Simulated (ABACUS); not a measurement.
Crystal: SrC2.

```
CELL_PARAMETERS angstrom
-2.05715 2.05715 3.38300
2.05715 -2.05715 3.38300
2.05715 2.05715 -3.38300
ATOMIC_POSITIONS crystal
Sr 0.00000 0.00000 0.00000
C 0.58800 0.58800 0.00000
C 0.41200 0.41200 0.00000
```

```yaml
Program: ABACUS 3.10.1
Task: single point
Functional: PBEsol
Potentials_or_basis: PseudoDojo NC SR 0.4.1 PBEsol standard
Cutoff: 1116 eV
Density_cutoff: 4463 eV
Basis: plane waves
k_mesh: 9 × 9 × 9
Occupations: fermi-dirac, width 0.05 eV
Spin: no spin polarisation
```

On this cell: pressure 5.2 GPa; largest force 6.851 eV/Å; band gap on the k mesh 1.84 eV, indirect (least direct gap 2.61 eV).

The same run follows on a disturbed copy (atoms moved at random, drawn with an rms of 0.05 Å):

```
CELL_PARAMETERS angstrom
-2.05715 2.05715 3.38300
2.05715 -2.05715 3.38300
2.05715 2.05715 -3.38300
ATOMIC_POSITIONS crystal
Sr 0.00045 0.99158 0.99842
C 0.60007 0.59462 0.01643
C 0.42656 0.42305 0.01858
```

**Question.** What does the disturbed cell give?

**Answer.** The energy moves by +43.9 meV/atom; pressure 7.1 GPa; largest force 8.849 eV/Å; band gap on the k mesh 1.90 eV, indirect (least direct gap 2.66 eV).

Forces in eV/Å, atoms in the order of the input:
```
Sr   0.101  0.064  0.119
C   -0.102 -0.034  8.730
C    0.001 -0.030 -8.849
```

Stress tensor (GPa, compression positive):
```
-2.26  0.07 -0.29
 0.07 -2.25 -0.03
-0.29 -0.03 25.89
```

Caveats: an odd mesh through Γ misses points on the zone boundary, where band edges often lie; forces of over 1 eV/Å show positions far from the minimum, so gaps and moduli don't describe the material at rest (some runs).

Time and hardware: of two timed runs behind this (PBEsol single point; inputs of 3 atoms), the shorter took 17 s of wall time and the longer 78 s, on 4 MPI ranks of Intel Xeon 6975P-C (Granite Rapids). Launch command: `OMP_NUM_THREADS=1 mpirun -np 4 abacus > log`. The hosts were shared with other jobs, which can slow a run.
